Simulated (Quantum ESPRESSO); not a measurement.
# NbH2 (Fm-3m) in Quantum ESPRESSO: reference runs

Reference runs on NbH2: the cell as given and a disturbed copy, and energy against volume gives the equilibrium volume and stiffness.

Program: Quantum ESPRESSO 7.5. These are calculated values, not measurements. Logs are shortened: lines on timing, memory, paths and dates and some standing lists are left out, and cuts for length are marked.

## (1) Starting point

It takes space group Fm-3m (No. 225, cubic). The conventional cell has a = 4.563 Å, b = 4.563 Å, c = 4.563 Å, α = 90.00°, β = 90.00°, γ = 90.00°. Nb (site symmetry m-3m) is surrounded by 8 H at 1.98 Å. H (site symmetry -43m) is surrounded by 4 Nb at 1.98 Å.

## (2) Single point, PBE

pw.in reads:

```
&CONTROL
  calculation = 'scf'
  prefix = 'pwscf'
  outdir = './tmp'
  pseudo_dir = './pseudo'
  tprnfor = .true.
  tstress = .true.
  disk_io = 'nowf'
/
&SYSTEM
  ibrav = 0
  nat = 3
  ntyp = 2
  ecutwfc = 60
  ecutrho = 480
  nbnd = 13
  occupations = 'smearing'
  smearing = 'fd'
  degauss = 0.00367493
/
&ELECTRONS
  conv_thr = 6d-10
  electron_maxstep = 120
  mixing_beta = 0.5
/
ATOMIC_SPECIES
Nb    92.9064 Nb.pbe-spn-kjpaw_psl.0.3.0.UPF
H      1.0080 H.pbe-rrkjus_psl.1.0.0.UPF
CELL_PARAMETERS angstrom
   0.0000000000    2.2815000000    2.2815000000
   2.2815000000    0.0000000000    2.2815000000
   2.2815000000    2.2815000000    0.0000000000
ATOMIC_POSITIONS crystal
Nb     0.0000000000    0.0000000000    0.0000000000
H      0.7500000000    0.7500000000    0.7500000000
H      0.2500000000    0.2500000000    0.2500000000
K_POINTS automatic
10 10 10 0 0 0
```

Potentials or basis: SSSP 1.3 efficiency PBE.

Command:

```console
OMP_NUM_THREADS=1 pw.x -in pw.in > pw.out
```

pw.out:

```text
This program is part of the open-source Quantum ESPRESSO suite
     for quantum simulation of materials; please cite
         "P. Giannozzi et al., J. Phys.:Condens. Matter 21 395502 (2009);
         "P. Giannozzi et al., J. Phys.:Condens. Matter 29 465901 (2017);
         "P. Giannozzi et al., J. Chem. Phys. 152 154105 (2020);
     in publications or presentations arising from this work. More details at

     file Nb.pbe-spn-kjpaw_psl.0.3.0.UPF: wavefunction(s)  4S 4P renormalized
     Message from routine setup:
     using ibrav=0 with symmetry is DISCOURAGED, use correct ibrav instead

     G-vector sticks info
     --------------------
     sticks:   dense  smooth     PW     G-vecs:    dense   smooth      PW
     Sum        1237     613    199                28571    10081    1807

     Using Slab Decomposition

     bravais-lattice index     =            0
     lattice parameter (alat)  =       6.0973  a.u.
     unit-cell volume          =     160.2832 (a.u.)^3
     number of atoms/cell      =            3
     number of atomic types    =            2
     number of electrons       =        15.00
     number of Kohn-Sham states=           13
     kinetic-energy cutoff     =      60.0000  Ry
     charge density cutoff     =     480.0000  Ry
     scf convergence threshold =      6.0E-10
     mixing beta               =       0.5000
     number of iterations used =            8  plain     mixing
     Exchange-correlation= PBE
                           (   1   4   3   4   0   0   0)

     celldm(1)=   6.097255  celldm(2)=   0.000000  celldm(3)=   0.000000
     celldm(4)=   0.000000  celldm(5)=   0.000000  celldm(6)=   0.000000

     crystal axes: (cart. coord. in units of alat)
               a(1) = (   0.000000   0.707107   0.707107 )
               a(2) = (   0.707107   0.000000   0.707107 )
               a(3) = (   0.707107   0.707107   0.000000 )

     reciprocal axes: (cart. coord. in units 2 pi/alat)
               b(1) = ( -0.707107  0.707107  0.707107 )
               b(2) = (  0.707107 -0.707107  0.707107 )
               b(3) = (  0.707107  0.707107 -0.707107 )

     PseudoPot. # 1 for Nb read from file:
     Nb.pbe-spn-kjpaw_psl.0.3.0.UPF
     Pseudo is Projector augmented-wave + core cor, Zval = 13.0
     Generated using "atomic" code by A. Dal Corso  v.5.0.99 svn rev. 10869
     Shape of augmentation charge: PSQ
     Using radial grid of 1227 points,  6 beta functions with:
                l(1) =   0
                l(2) =   0
                l(3) =   1
                l(4) =   1
                l(5) =   2
                l(6) =   2
     Q(r) pseudized with 0 coefficients

     PseudoPot. # 2 for H  read from file:
     H.pbe-rrkjus_psl.1.0.0.UPF
     Pseudo is Ultrasoft, Zval =  1.0
     Generated using "atomic" code by A. Dal Corso  v.5.1
     Using radial grid of  929 points,  2 beta functions with:
                l(1) =   0
                l(2) =   0
     Q(r) pseudized with 0 coefficients

     atomic species   valence    mass     pseudopotential
     Nb               13.00    92.90640     Nb( 1.00)
     H                 1.00     1.00800     H ( 1.00)

     48 Sym. Ops., with inversion, found

   Cartesian axes

     site n.     atom                  positions (alat units)
         1        Nb     tau(   1) = (   0.0000000   0.0000000   0.0000000  )
         2        H      tau(   2) = (   1.0606602   1.0606602   1.0606602  )
         3        H      tau(   3) = (   0.3535534   0.3535534   0.3535534  )

     number of k points=    47  Fermi-Dirac smearing, width (Ry)=  0.0037
                       cart. coord. in units 2pi/alat
        k(    1) = (   0.0000000   0.0000000   0.0000000), wk =   0.0020000
        k(    2) = (   0.0707107   0.0707107  -0.0707107), wk =   0.0160000
        k(    3) = (   0.1414214   0.1414214  -0.1414214), wk =   0.0160000
        k(    4) = (   0.2121320   0.2121320  -0.2121320), wk =   0.0160000
        k(    5) = (   0.2828427   0.2828427  -0.2828427), wk =   0.0160000
        k(    6) = (  -0.3535534  -0.3535534   0.3535534), wk =   0.0080000
[... 39 lines left out ...]
        k(   46) = (  -0.0707107  -0.3535534   0.6363961), wk =   0.0480000
        k(   47) = (  -0.7071068   0.2828427   0.0000000), wk =   0.0240000

     Dense  grid:    28571 G-vectors     FFT dimensions: (  45,  45,  45)

     Smooth grid:    10081 G-vectors     FFT dimensions: (  32,  32,  32)

     Check: negative core charge=   -0.000004

     Initial potential from superposition of free atoms

     starting charge      14.9979, renormalised to      15.0000
     Starting wfcs are   12 randomized atomic wfcs +    1 random wfcs

     Self-consistent Calculation

     iteration #  1     ecut=    60.00 Ry     beta= 0.50
     Davidson diagonalization with overlap
     ethr =  1.00E-02,  avg # of iterations =  4.2

     total energy              =    -336.61068787 Ry
     estimated scf accuracy    <       0.25860611 Ry

     iteration #  2     ecut=    60.00 Ry     beta= 0.50
     Davidson diagonalization with overlap
     ethr =  1.72E-03,  avg # of iterations =  2.0

     total energy              =    -336.65526022 Ry
     estimated scf accuracy    <       0.00539655 Ry

     iteration #  3     ecut=    60.00 Ry     beta= 0.50
     Davidson diagonalization with overlap
     ethr =  3.60E-05,  avg # of iterations =  3.4

     total energy              =    -336.65570943 Ry
     estimated scf accuracy    <       0.00081045 Ry

     iteration #  4     ecut=    60.00 Ry     beta= 0.50
     Davidson diagonalization with overlap
     ethr =  5.40E-06,  avg # of iterations =  2.2

     total energy              =    -336.65583558 Ry
     estimated scf accuracy    <       0.00002542 Ry

     iteration #  5     ecut=    60.00 Ry     beta= 0.50
     Davidson diagonalization with overlap
     ethr =  1.69E-07,  avg # of iterations =  3.3

     total energy              =    -336.65584594 Ry
     estimated scf accuracy    <       0.00000573 Ry

     iteration #  6     ecut=    60.00 Ry     beta= 0.50
     Davidson diagonalization with overlap
     ethr =  3.82E-08,  avg # of iterations =  2.1

     total energy              =    -336.65584754 Ry
     estimated scf accuracy    <       0.00000016 Ry

     iteration #  7     ecut=    60.00 Ry     beta= 0.50
     Davidson diagonalization with overlap
     ethr =  1.10E-09,  avg # of iterations =  2.9

     total energy              =    -336.65584757 Ry
     estimated scf accuracy    <       0.00000002 Ry

     iteration #  8     ecut=    60.00 Ry     beta= 0.50
     Davidson diagonalization with overlap
     ethr =  1.32E-10,  avg # of iterations =  2.0

     total energy              =    -336.65584757 Ry
     estimated scf accuracy    <          1.3E-09 Ry

     iteration #  9     ecut=    60.00 Ry     beta= 0.50
     Davidson diagonalization with overlap
     ethr =  8.55E-12,  avg # of iterations =  2.7

     End of self-consistent calculation

          k = 0.0000 0.0000 0.0000 (  1243 PWs)   bands (ev):

   -40.1566 -15.9335 -15.9335 -15.9335   4.5819  13.9359  13.9359  13.9359
    14.0810  16.5324  16.5324  27.4658  28.7422

          k = 0.0707 0.0707-0.0707 (  1261 PWs)   bands (ev):

   -40.1486 -16.0016 -15.9418 -15.9418   4.8506  12.1152  14.0698  14.0698
    16.2299  16.4269  16.4269  25.7618  29.2700

          k = 0.1414 0.1414-0.1414 (  1266 PWs)   bands (ev):

   -40.1276 -16.1763 -15.9633 -15.9633   5.5615  10.7051  14.3196  14.3196
    16.3495  16.3495  18.4971  24.1494  29.3730

          k = 0.2121 0.2121-0.2121 (  1266 PWs)   bands (ev):

   -40.1015 -16.3857 -15.9898 -15.9898   6.3817   9.9681  14.3311  14.3311
    16.7650  16.7650  20.0507  23.3158  27.0113

          k = 0.2828 0.2828-0.2828 (  1251 PWs)   bands (ev):

   -40.0802 -16.5503 -16.0111 -16.0111   6.8113  10.0441  14.1634  14.1634
    17.5112  17.5112  20.3578  22.2191  27.0382

          k =-0.3536-0.3536 0.3536 (  1260 PWs)   bands (ev):

   -40.0721 -16.6120 -16.0192 -16.0192   6.8758  10.2857  14.0801  14.0801
    17.8987  17.8987  20.3959  21.3939  27.7313

          k = 0.1414-0.0000 0.0000 (  1263 PWs)   bands (ev):

   -40.1460 -16.0023 -15.9555 -15.9555   4.9440  11.8020  14.1635  14.1635
    16.0726  16.5899  16.6582  25.7918  28.9629

          k = 0.2121 0.0707-0.0707 (  1268 PWs)   bands (ev):

   -40.1293 -16.1319 -15.9813 -15.9729   5.5245  10.6840  14.3994  14.4418
    15.6922  16.7568  18.3951  24.7239  29.1258

          k = 0.2828 0.1414-0.1414 (  1259 PWs)   bands (ev):

   -40.1049 -16.3223 -16.0094 -16.0013   6.3622   9.8400  14.2616  14.5759
    16.0243  17.0882  20.2216  23.8093  26.9140

          k = 0.3536 0.2121-0.2121 (  1261 PWs)   bands (ev):
[... 74 lines left out ...]
          k =-0.1414-0.5657 0.5657 (  1256 PWs)   bands (ev):

   -40.0540 -16.5054 -16.2148 -16.1116   8.1156   9.1180  12.1764  16.1251
    18.0266  18.1717  21.2405  24.1966  24.8387

          k =-0.0707-0.4950 0.4950 (  1258 PWs)   bands (ev):

   -40.0506 -16.4643 -16.3114 -16.0924   8.1409   9.3353  12.2915  15.9037
    17.3965  19.2114  20.4108  23.3853  24.9535

          k =-0.0000-0.4243 0.4243 (  1256 PWs)   bands (ev):

   -40.0576 -16.4196 -16.3250 -16.0574   8.1110   9.1130  12.7896  15.6425
    16.5370  19.1255  21.5153  22.6073  24.7351

          k = 0.5657-0.0000 0.0000 (  1258 PWs)   bands (ev):

   -40.0551 -16.5381 -16.1384 -16.1384   7.9927   9.0395  11.9525  17.2844
    17.2844  17.8918  23.7020  24.2698  24.4160

          k =-0.0707-0.6364 0.6364 (  1255 PWs)   bands (ev):

   -40.0470 -16.5635 -16.1834 -16.1465   7.8872   9.7006  11.4282  17.3812
    18.0838  18.1726  21.7913  23.3154  24.0498

          k = 0.0000-0.5657 0.5657 (  1248 PWs)   bands (ev):

   -40.0453 -16.5175 -16.2686 -16.1290   8.0426   9.6985  11.5745  16.8872
    17.6804  19.3004  20.1647  23.6773  24.4449

          k =-0.7071 0.0000 0.0000 (  1266 PWs)   bands (ev):

   -40.0444 -16.5964 -16.1597 -16.1597   7.7340  10.2027  10.9574  18.0634
    18.1364  18.1364  22.4319  22.4319  23.6854

          k = 0.2828 0.1414 0.0000 (  1276 PWs)   bands (ev):

   -40.1109 -16.2438 -16.0419 -15.9873   6.2025   9.8832  14.2881  14.8853
    15.4346  17.0936  19.9677  24.3750  27.6420

          k = 0.3536 0.2121-0.0707 (  1263 PWs)   bands (ev):

   -40.0881 -16.3873 -16.0997 -16.0134   7.0298   9.3401  13.7633  15.0249
    15.9832  17.7714  21.4112  23.9920  25.0727

          k =-0.2828-0.4243 0.5657 (  1251 PWs)   bands (ev):

   -40.0696 -16.5051 -16.1355 -16.0410   7.4518   9.4564  13.3589  14.8335
    17.0141  18.3973  21.4937  22.8517  24.4912

          k =-0.2121-0.3536 0.4950 (  1254 PWs)   bands (ev):

   -40.0625 -16.5500 -16.1472 -16.0529   7.4873   9.7135  13.2276  14.7382
    17.6260  18.5451  20.9431  22.5267  24.5406

          k = 0.4243 0.1414-0.0000 (  1268 PWs)   bands (ev):

   -40.0795 -16.4019 -16.1184 -16.0639   7.5445   8.8285  13.2558  15.8574
    15.9437  17.8148  22.2321  24.5724  24.9781

          k =-0.2121-0.4950 0.6364 (  1256 PWs)   bands (ev):

   -40.0627 -16.4709 -16.1896 -16.0890   8.0990   8.8197  12.7040  15.7283
    16.9559  18.4809  21.9903  23.4888  24.5131

          k =-0.1414-0.4243 0.5657 (  1248 PWs)   bands (ev):

   -40.0539 -16.4876 -16.2534 -16.0952   8.0832   9.2523  12.5581  15.4918
    17.5058  19.0694  20.6623  23.4810  24.2479

          k =-0.0707-0.3536 0.4950 (  1250 PWs)   bands (ev):

   -40.0565 -16.4607 -16.2750 -16.0757   8.1024   9.1422  12.7521  15.4465
    16.9703  19.1251  21.1741  22.9589  24.4001

          k = 0.0000-0.2828 0.4243 (  1260 PWs)   bands (ev):

   -40.0697 -16.4295 -16.2117 -16.0422   7.8142   8.9743  13.1590  15.5441
    16.0820  18.6752  22.1261  23.1291  24.4268

          k =-0.1414-0.5657 0.7071 (  1258 PWs)   bands (ev):

   -40.0540 -16.5154 -16.1797 -16.1341   8.1571   8.9984  12.0276  16.7636
    17.2815  18.3648  22.7095  22.7502  24.8060

          k =-0.0707-0.4950 0.6364 (  1254 PWs)   bands (ev):

   -40.0469 -16.4981 -16.2626 -16.1402   8.1977   9.3851  11.8398  16.3993
    17.7913  19.0671  20.8300  22.7889  24.7960

          k = 0.0000-0.4243 0.5657 (  1257 PWs)   bands (ev):

   -40.0479 -16.4152 -16.3642 -16.1156   8.3597   9.1885  12.2156  15.9204
    17.3830  19.6019  20.4071  22.6697  25.0545

          k =-0.7071 0.1414 0.0000 (  1254 PWs)   bands (ev):

   -40.0443 -16.5561 -16.2029 -16.1622   7.9286   9.9035  11.2731  17.2586
    18.1390  18.5329  21.8747  21.9825  24.4050

          k =-0.1414-0.4243 0.7071 (  1243 PWs)   bands (ev):

   -40.0512 -16.4529 -16.2862 -16.1232   8.6024   8.7559  12.3309  15.8643
    17.2908  19.1703  21.5754  22.1384  24.9220

          k =-0.0707-0.3536 0.6364 (  1242 PWs)   bands (ev):

   -40.0468 -16.4163 -16.3485 -16.1408   8.6079   8.9429  12.2602  15.6501
    17.6993  19.8561  20.3282  22.2594  24.9017

          k =-0.7071 0.2828 0.0000 (  1238 PWs)   bands (ev):

   -40.0442 -16.4493 -16.3144 -16.1662   8.4667   9.2085  11.9630  15.8822
    18.1431  19.5203  20.7413  21.7766  24.8648

     the Fermi energy is    15.2618 ev

!    total energy              =    -336.65584757 Ry
     estimated scf accuracy    <          6.1E-12 Ry
     smearing contrib. (-TS)   =      -0.00038790 Ry
     internal energy E=F+TS    =    -336.65545968 Ry

     The total energy is F=E-TS. E is the sum of the following terms:
     one-electron contribution =     -19.33876619 Ry
     hartree contribution      =      17.60367818 Ry
     xc contribution           =     -30.42135278 Ry
     ewald contribution        =     -96.01169008 Ry
     one-center paw contrib.   =    -208.48732881 Ry

     convergence has been achieved in   9 iterations

     Forces acting on atoms (cartesian axes, Ry/au):

     atom    1 type  1   force =    -0.00000000   -0.00000000    0.00000000
     atom    2 type  2   force =     0.00000000   -0.00000000   -0.00000000
     atom    3 type  2   force =    -0.00000000    0.00000000    0.00000000

     Total force =     0.000000     Total SCF correction =     0.000000

     Computing stress (Cartesian axis) and pressure

          total   stress  (Ry/bohr**3)                   (kbar)     P=       -4.57
  -0.00003106   0.00000000  -0.00000000           -4.57        0.00       -0.00
   0.00000000  -0.00003106   0.00000000            0.00       -4.57        0.00
  -0.00000000   0.00000000  -0.00003106           -0.00        0.00       -4.57

=------------------------------------------------------------------------------=
   JOB DONE.
=------------------------------------------------------------------------------=
```

Wall time 11 s (1 thread of Arm Neoverse V2, shared host); peak memory 0.14 GiB.

Results:

```
Free energy            : -4580.4362 eV
Pressure               : -0.5 GPa
Band gap on the k mesh : none (metal or under the smearing width)
```

Levels at points of the mesh, in eV from the Fermi level:
| k point | band 6 | band 7 | band 8 | band 9 | band 10 | band 11 |
| --- | --- | --- | --- | --- | --- | --- |
| (0.00, 0.00, 0.00) | -1.33 | -1.33 | -1.33 | -1.18 | 1.27 | 1.27 |
| (0.00, 0.00, -0.50) | -4.98 | -1.18 | -1.18 | 2.64 | 2.64 | 5.13 |
| (0.00, -0.50, -0.50) | -5.06 | -4.30 | 2.80 | 2.87 | 2.87 | 7.17 |

(Continued in part 2 of 2.)
